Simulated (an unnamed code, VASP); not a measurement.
# GeSe: VASP beside the unnamed code

File INCAR:

```
  ALGO = Normal
  EDIFF = 1E-6
  ENCUT = 520
  GGA = PE
  ISIF = 2
  ISMEAR = 0
  IVDW = 12
  LASPH = T
  LCHARG = F
  LREAL = F
  LWAVE = F
  NBANDS = 17
  NELM = 100
  PREC = Accurate
  SIGMA = 0.03
```

The input KPOINTS:

```
k-points
0
Gamma
  10 10 10
```

File POSCAR:

```
GeSe
1.0
    0.0000000000      2.8084536552      2.8084536552
    2.8084536552      0.0000000000      2.8084536552
    2.8084536552      2.8084536552      0.0000000000
Ge Se
1 1
Direct
    0.0000000000      0.0000000000      0.0000000000
    0.5000000000      0.5000000000      0.5000000000
```

Input for the unnamed code:

```yaml
crystal:
  lattice:
    - [0.0, 2.8084536552, 2.8084536552]
    - [2.8084536552, 0.0, 2.8084536552]
    - [2.8084536552, 2.8084536552, 0.0]
  atoms:
    - { symbol: Ge, position: [0.0, 0.0, 0.0] }
    - { symbol: Se, position: [0.5, 0.5, 0.5] }
basis:
  ecutwfc: 420
kpoints:
  mp_grid: { grid: [10, 10, 10] }
hamiltonian:
  xc: pbe
  dispersion: d3bj
scf:
  occupations: { method: gaussian, width: 0.03 }
output:
  forces: true
  stress: true
  eigenvalues: true
  write_density: true
  write_potential: true
  elf: true
  volumetric_format: npy
```

Measurements of this composition are mostly on another form, of space group No. 62.

Alike in both runs: task single point; functional PBE; dispersion D3(BJ); k mesh 10 × 10 × 10; occupations gaussian, width 0.03 eV; no spin polarisation.

|  | VASP | unnamed code |
| --- | --- | --- |
| version | VASP 6.6.1 | unnamed code |
| potentials or method | VASP PAW PBE potentials, release 64 (Ge_d, Se) | scalar-relativistic, plane waves, PAW |
| plane-wave cutoff (eV) | 520 | 420 |
| valence electrons in the cell | 20 | 30 |

```tsv
	VASP	unnamed code	unnamed code less VASP
gap on the k mesh at the Fermi level (eV)	0.14	0.14	-0.002
least direct gap on the mesh (eV)	0.14	0.14	-0.002
pressure (GPa)	-1.0	-1.0	0.00
```

The functional is the same, so the differences come from potentials, cutoffs and numerics. The two sets of potentials don't hold the same shells in valence.

A k mesh can miss the band edges.

How long it took:

|  | VASP | unnamed code |
| --- | --- | --- |
| wall time | not given | 1.5 s |
| run on | 1 core | 1 thread |
| processor | Intel Xeon 6975P-C (Granite Rapids) | not recorded |
| launch command | `mpirun -np 1 vasp_std > vasp.out` | `dft run input.yaml --threads 1 --pin off --max-ram 1228MiB --backend cpu --events-out ev --progress --plain --runs-dir out` |

Each run was timed once on a host shared with other jobs, which can slow it. A time includes anything else that the run computed. The unnamed code was a development build. These times show the scale of the cost.
